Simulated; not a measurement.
Theory: DFT PBE, scalar-relativistic, plane waves, PAW.

Cutoff 420 eV; k points 9×9×6 on the computed 3-atom cell (Γ-centred); Gaussian smearing, width 0.02 eV; no spin polarisation.

```yaml
crystal:
  lattice:
    - [3.72255, 0.01831, 0.01003]
    - [-1.84542, 3.21330, -0.01405]
    - [0.01401, -0.01457, 5.19435]
  atoms:
    - { symbol: C, position: [0.98625, 0.94434, 0.44445] }
    - { symbol: Au, position: [0.95717, 0.98848, 0.99130] }
    - { symbol: N, position: [0.05658, 0.06718, 0.61025] }
```

Task: Is this geometry at equilibrium? Which atom feels the largest force?

Result: It isn't. Atom 1 (C) feels (-2.32, -19.20, -48.89) eV/Å, 52.575 eV/Å in size.

Task: Give all forces and the stress.

Result:
| atom | Fx | Fy | Fz |
| --- | --- | --- | --- |
| C1 | -2.323 | -19.204 | -48.887 |
| Au2 | 0.848 | 0.112 | 2.601 |
| N3 | 1.475 | 19.092 | 46.286 |
Stress (GPa, compression positive):
```
-0.81  1.82  3.20
 1.82 19.02 47.91
 3.20 47.91 87.51
```

Spin–orbit coupling is left out, which can shift energies with elements as heavy as these. Some atoms are far too close here, so the PAW spheres overlap strongly and the numbers are rough.

The PBE single point behind this (3 atoms in its input) took 44 s of wall time on one thread (processor not recorded). The command was `dft run input.yaml --threads 1 --pin off --max-ram 1331MiB --backend cpu --events-out ev --progress --plain --runs-dir out`. The program was a development build.
